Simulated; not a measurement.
**BiTeBr: a line through an energy map**

An exercise on one series of results from a longer session: the logs are not shown, and one member is left open.

Computed with an electronic-structure code (DFT LDA, scalar-relativistic, plane waves, PAW, unless a step's input says otherwise).

15 further runs of the same task are left out: 15 set aside as unsound or not needed.

## The structure to begin with

Symmetry: P3m1, No. 156, trigonal system. The conventional cell has a = 4.228 Å, b = 4.228 Å, c = 6.325 Å, α = 90.00°, β = 90.00°, γ = 120.00°. Bi (site symmetry 3m) is surrounded by 3 Te at 2.99 Å and 3 Br at 3.07 Å. Te (site symmetry 3m) has 3 Bi at 2.99 Å as nearest neighbours. Br (site symmetry 3m) is surrounded by 3 Bi at 3.07 Å.

As a file:

```
CELL_PARAMETERS angstrom
4.22822 0.00000 0.00000
-2.11411 3.66174 0.00000
0.00000 0.00000 6.32495
ATOMIC_POSITIONS crystal
Bi 0.00000 0.00000 0.00642
Te 0.33333 0.66667 0.28024
Br 0.66667 0.33333 0.71334
```

It goes back to an entry of the Materials Project.

This cell was relaxed beforehand with the same method: volume 32.64 Å³/atom, gap on the mesh 0.92 eV.

## What is varied

Atoms count from 1 in the order of the input.

The energy is mapped over a free internal coordinate and the cell.

The axes are (1) shift of Te2 along [0 0 1], its symmetry partners moved as symmetry demands (measured in the relaxed cell): 7 values from −0.36 Å; (2) volume per atom at fixed shape: 7 values from 30.03 to 35.25 Å³.

Nothing else is relaxed (all other coordinates fixed). Energies count from the relaxed crystal. Points are written as (first, second).

The first run:

The input, input.yaml:

```yaml
crystal:
  lattice:
    - [4.1516540737, 0.0, 0.0]
    - [-2.0758270368, 3.5954378955, 0.0]
    - [0.0, 0.0, 6.2104180786]
  atoms:
    - { symbol: Bi, position: [0.0, 0.0, 0.0064226183] }
    - { symbol: Te, position: [0.3333333333, 0.6666666667, 0.2613138557] }
    - { symbol: Br, position: [0.6666666667, 0.3333333333, 0.7133384634] }
basis:
  ecutwfc: 420
kpoints:
  mp_grid: { grid: [9, 9, 4] }
hamiltonian:
  xc: lda
scf:
  occupations: { method: gaussian, width: 0.05 }
output:
  forces: true
  stress: true
  eigenvalues: true
```

Command:

```sh
$ dft run input.yaml --threads 1 --pin off --max-ram 2048MiB --backend cpu --events-out ev --progress --plain --runs-dir out
```

Steps of the session up to this table: Grid point (−0.12 Å, 30.90 Å³); The run at (−0.12 Å, 31.77 Å³); Grid point (−0.12 Å, 32.64 Å³); The run at (−0.12 Å, 33.51 Å³); Point (−0.12 Å, 34.38 Å³); Grid point (−0.12 Å, 35.25 Å³).

One table of the session follows, with a row left open; its other results are not shown here.

```
volume per atom at fixed shape (Å³)  energy (meV/atom)  slope (meV/atom per Å³)  pressure (GPa)  band gap on the k-mesh (eV)  largest force on an atom (eV/Å)
                              30.03                 89                    −45.5             7.3                        0.987                             1.85
                              30.90                 55                    −32.3             5.2                        0.994                             1.51
                              31.77                 32                    −20.9             3.3                        0.998                             1.20
                              32.64                 18                    −10.9             1.8                        0.998                             0.92
                              33.51                  ?                        ?               ?                            ?                                ?
                              34.38                 14                      5.1            −0.8                        0.992                             0.59
                              35.25                 21                     11.6            −1.9                        0.986                             0.47
```

**Question.** Estimate the row for volume per atom at fixed shape (Å³) = 33.51.

Worked estimate for «energy (meV/atom)». A straight line through the neighbours (32.64, 18) and (34.38, 14) gives 18 + (14 − 18) × (33.51 − 32.64) / (34.38 − 32.64) = 16; a parabola fitted to 4 rows on both sides gives 12.

**Answer.** energy (meV/atom): 12; slope (meV/atom per Å³): −2.4; pressure (GPa): 0.4; band gap on the k-mesh (eV): 0.996; largest force on an atom (eV/Å): 0.72. In «energy (meV/atom)» the line misses by +4 and the parabola by +0.

Energies count from the relaxed crystal. Rows without a step come from runs not printed here or follow by symmetry. Slopes come from the forces (and the stress, where the cell changes), not from differences of energies.

In words: The lowest point of the line is at 33.51 Å³, 12 meV/atom from the zero. A fit to energies and slopes at the lowest point and its two neighbours puts the minimum at 33.774 Å³, with a curvature of about 8.8 meV/atom per (Å³)². V·d²E/dV² there is about 48 GPa, a bulk modulus under this line's constraint. The highest point computed, at 30.03 Å³, lies 76 meV/atom above the lowest. This is one cut through a surface in two coordinates; the map's lowest point lies off it. These runs have no spin-orbit coupling; with Bi, Te it would split and shift bands.

Limits of these values: Such gaps usually fall short of the measured ones; spin-orbit coupling, left out here, narrows gaps with Bi, Te, so the two errors partly cancel.

Time and hardware: 8 timed runs behind this (inputs of 3 atoms) took 6.4 s to 5.4 min of wall time each (median 7.3 s), on one thread of AMD EPYC 7R13 (Zen 3). Of these: LDA single point (6 runs), 6.4 to 8.2 s each; LDA cell relaxation, 15 s. Each time covers all that its run computed. The hosts were shared, and the program was a development build.
